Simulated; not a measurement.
## Band structure of CoO2

```
Co O
1.0
     2.82080    0.00000    0.00000
    -1.41040    2.44288    0.00000
     0.00000    0.00000    4.24030
Co O
1 2
Direct
  0.00000 0.00000 0.00000
  0.33333 0.66667 0.20000
  0.66667 0.33333 0.80000
```

Atom numbers follow the list: Co1, O2, O3.

The cell comes from COD entry 1522027, which wasn't checked; take it as a given geometry.

Semilocal functionals without U often leave such compounds metallic or with too small a gap, and the real magnetic order may differ.

The magnetic state is the one reached from the start moments; no search over orders was made, so it needn't be the ground state.

All numbers below come from DFT, PBE, all-electron LAPW, scalar-relativistic.

Numerical set-up: a Γ-centred 17×17×10 k mesh, Fermi–Dirac smearing of 0.05 eV, basis error target 0.5 meV/atom, spin-polarised from start moments Co1 2 μB, ending with a cell moment of 0.69 μB.

Points in fractions of the reciprocal vectors of this cell: Γ (0, 0, 0), M (0.5, 0, 0), K (0.333, 0.333, 0), A (0, 0, 0.5), L (0.5, 0, 0.5), H (0.333, 0.333, 0.5). The path joins them by straight lines in the order Γ–M–K–Γ–A–L–H–A–L; legs that retrace an earlier one aren't tabulated. Energies are in eV from the Fermi level.

Problem. List the spin-up levels at K between -8 and 6 eV.

Solution. -6.04 (×2), -5.79, -3.61 (×2), -2.77, -1.76, -0.56 (×2), 1.83 (×2).

Problem. List the spin-up levels at H between -8 and 6 eV.

Solution. -6.30 (×2), -5.52, -3.40 (×2), -3.20, -1.68, -0.65 (×2), 2.15 (×2).

Problem. List the spin-up levels at M between -8 and 6 eV.

Solution. -7.14, -5.15, -4.79, -3.97, -3.59, -2.50, -1.53, -1.45, -0.71, 1.94, 2.82.

Problem. What is the band gap?

Solution. none: bands cross the Fermi level, a metal.

The run behind this (3 atoms in its input) took 5.1 min of wall time on one thread of Arm Neoverse V2. The command was `dft run input.yaml --threads 1 --pin off --max-ram 6144MiB --backend cpu --events-out ev --progress --plain --runs-dir out`. The host was shared, and the program was a development build.
